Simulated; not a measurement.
## Notes on ThGa2

```
Th Ga
1.0
     0.00000    4.23576    0.00000
     4.23576    0.00000    0.00000
     2.11788    2.11788   -7.33106
Th Ga
2 4
Direct
  0.00000 0.00000 0.00000
  0.75000 0.25000 0.50000
  0.41660 0.41660 0.16680
  0.16660 0.66660 0.66680
  0.33340 0.83340 0.33320
  0.58340 0.58340 0.83320
```

Level: a composed functional ({exchange: hjs_pbesol, correlation: pbesol, exx: {coeff: 0.167, omega: 0.169}}), no spin polarisation; 420 eV; 4×4×4 Γ-centred mesh; fermi-dirac occupations (width 0.0116 eV); the program, fixed geometry.

(1) Describe some of the short contacts.

(2) What does the stress say?

(3) Where is the largest force?

(4) Give the Bader charges.

(5) Is there a gap, and of what kind?

(6) What is the character of the valence top and the conduction bottom?

Origin: a database entry at a rescaled volume. Caveats: no spin-orbit coupling, which can shift this gap by tenths of an eV; the exchange threshold is loose for a stress; the SCF threshold is loose for a stress.

It took 3.8 min on 2 threads of Intel(R) Xeon(R) 6975P-C (Granite Rapids), with other jobs on the host, peak memory 2.6 GiB, starting from the program's own first density. The time holds forces, stress, Bader, DOS, bands, ELF.

Results:

(1) Ga–Ga at 2.44 Å: least valence density 0.38 e/Å³ and ELF 0.49 there. Th–Ga at 3.23 Å: least valence density 0.18 e/Å³ and ELF 0.24 there. Both are smooth PAW fields, read partly inside the augmentation spheres.

(2) The pressure is -1.5 GPa (compression positive), so with the atoms held at these fractions the cell would first shrink. The principal stresses -2.8, -0.9, -0.9 GPa differ, so its shape would change too.

(3) The largest is on Ga4 (and as large on other atoms): 0.07 eV/Å, components (0.00, 0.00, 0.07). It makes 120° with the line to a nearest neighbour, Ga6 at 2.44 Å.

(4) Bader charges in e: Th +1.46, Ga -0.73. In the mean Th gives up most and Ga takes most.

(5) The gap is 0.07 eV, direct at the points sampled.

(6) Within 0.7 eV of the edges, the states project mainly on Th d (57 %) and Ga p (28 %) below the gap and on Th d (38 %), Th f (29 %) and Ga p (18 %) above it.
